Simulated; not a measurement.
Computed with an electronic-structure code, DFT PBE, scalar-relativistic, plane waves, PAW, and for the lanthanide a 4f-in-core norm-conserving potential. All cells share a 690 eV cutoff and Γ-centred k meshes spaced about 0.3 Å⁻¹ or finer (0.25 for metals, 2π included). No spin polarisation.

Temperature and zero-point effects are left out.

Two relaxed structures of HoPt₂:

A.

```
CELL_PARAMETERS angstrom
4.43430 0.00000 0.00000
-2.21715 3.84022 0.00000
0.00000 0.00000 3.63911
ATOMIC_POSITIONS crystal
Ho 0.00000 0.00000 0.50000
Pt 0.33333 0.66667 0.00000
Pt 0.66667 0.33333 0.00000
```

B.

```
CELL_PARAMETERS angstrom
0.00000 3.83269 3.83269
3.83269 0.00000 3.83269
3.83269 3.83269 0.00000
ATOMIC_POSITIONS crystal
Ho 0.00000 0.00000 0.00000
Ho 0.25000 0.25000 0.25000
Pt 0.62500 0.62500 0.62500
Pt 0.12500 0.62500 0.62500
Pt 0.62500 0.62500 0.12500
Pt 0.62500 0.12500 0.62500
```

**Question.** Which would you expect to be lower, and how large is the difference?

**Answer.** B is lower, by 150 meV/atom. A has space group P6/mmm (No. 191), 20.7 Å³/atom and no gap on its mesh; B has the cubic Laves (C15) type, space group Fd-3m (No. 227), 18.8 Å³/atom and no gap. Counting all near atoms (those within 1.25 times the shortest distance at each site; a plus sign parts nearer from farther groups), A has Ho 12+2, Pt 3+6 and B has Ho 16, Pt 6+6. The denser one is the lower, and pressure would at first widen the difference. Both come from trial cells of a structure search. B has the structure into which a cell as deposited in COD relaxes.

These runs have no spin–orbit coupling, which can matter for Pt. B has imaginary phonons (to 43i cm⁻¹ on its k mesh, which matters in a metal), so it may be a saddle point. Other cells relaxed within their symmetry can be saddle points.

The lanthanide is trivalent by construction, without f bands, f moments or other valences.

Wall time of the runs, where recorded: PBE cell relaxation (4 runs, 3 to 6 atoms), 37 to 69 s each on one thread; PBE phonon run, 13 min on 3 threads. They ran on Arm Neoverse V2. Launch command of the longest: `dft run input.yaml --threads 3 --pin off --max-ram 8448MiB --backend cpu --events-out ev --progress --plain --runs-dir out`. The times give a sense of scale, and aren't a controlled comparison. The hosts were shared, and the program was a development build.
